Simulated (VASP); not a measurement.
Crystal: TiPd.

```
Pd Ti
1.0
     3.18000    0.00000    0.00000
     0.00000    3.18000    0.00000
     0.00000    0.00000    3.18000
Pd Ti
1 1
Cartesian
  0.0000 0.0000 0.0000
  1.5900 1.5900 1.5900
```

```yaml
Program: VASP 6.6.1
Task: relaxation of cell and atoms
Functional: r2SCAN
Potentials_or_basis: VASP PAW PBE potentials, release 64 (Pd, Ti_sv)
Cutoff: 600 eV
k_mesh: 8 × 8 × 8
Occupations: fermi-dirac, width 0.05 eV
Spin: no spin polarisation
```

At the start: pressure -3.0 GPa; volume 16.08 Å³/atom.

Question: How do energy, volume and symmetry change on relaxing?

Answer: Over 3 steps the energy falls by 2.9 meV/atom and the volume is 15.78 Å³/atom (-1.9 %); space group Pm-3m (No. 221, to 0.05 Å).

Step by step:
```tsv
step	energy change (eV)	largest force (eV/Å)	pressure (GPa)	volume (Å³)
1	0.0000	0.0000	-3.05	32.16
2	0.0053	0.0000	4.56	30.76
3	-0.0058	0.0000	0.00	31.56
```

Final structure:
```xyz
2
Lattice="3.1601 0.0000 0.0000 0.0000 3.1601 0.0000 0.0000 0.0000 3.1601" Properties=species:S:1:pos:R:3 pbc="T T T"
Pd    0.0000    0.0000    0.0000
Ti    1.5801    1.5801    1.5801
```

Caveat: the PAW data sets were made with another functional, which shifts forces and pressure a little.

Timing: the r2SCAN cell relaxation behind this (2 atoms in its input) took 3.5 min on one MPI rank of Intel Xeon Platinum 8259CL (Skylake/Cascade Lake). Launch command: `mpirun -np 1 vasp_std > vasp.out`. The host was shared with other jobs.
